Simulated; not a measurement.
## YCuO$_{2}$ at several levels of theory

One geometry, relaxed with PBE, and single points on it; plane waves with PAW potentials, scalar-relativistic unless the row names spin-orbit coupling. Collinear spin, which adds to the cost, in r2SCAN, PBE+U (no moment survived); no spin polarisation in PBE, LDA. +U rows take U_eff Cu 4.00 eV on the d shells. Meshes are on the primitive cell of 4 atoms. Gaps are the least over mesh and band path; pressure is positive in compression. Smearing is Gaussian, 0.02 eV.

```cif
data_structure
_symmetry_space_group_name_H-M 'R-3m:H'
_symmetry_Int_Tables_number 166
_cell_length_a 3.5552
_cell_length_b 3.5552
_cell_length_c 17.1241
_cell_angle_alpha 90.000
_cell_angle_beta 90.000
_cell_angle_gamma 120.000
_cell_volume 187.44
loop_
_atom_site_label
_atom_site_type_symbol
_atom_site_symmetry_multiplicity
_atom_site_Wyckoff_symbol
_atom_site_fract_x
_atom_site_fract_y
_atom_site_fract_z
_atom_site_occupancy
Y1 Y 3 b 0.66667 0.33333 0.83333 1
Cu1 Cu 3 a 0.00000 0.00000 0.00000 1
O1 O 6 c 0.33333 0.66667 0.77337 1
```

| level | cutoff (eV) | k mesh | gap (eV) | pressure (GPa) | rough cost with bands (core-min) |
| --- | --- | --- | --- | --- | --- |
| PBE | 420 | 9×9×9 | 2.66 | 0.0 | 1.3 |

**Question.** What do r2SCAN, PBE+U, LDA give on the same cell?

**Answer.**
| level | cutoff (eV) | k mesh | gap (eV) | pressure (GPa) | rough cost with bands (core-min) |
| --- | --- | --- | --- | --- | --- |
| r2SCAN | 500 | 9×9×9 | 2.93 | -2.6 | 3 |
| PBE+U | 420 | 9×9×9 | 3.11 | 0.9 | 1.9 |
| LDA | 420 | 9×9×9 | 2.59 | -8.3 | 1 |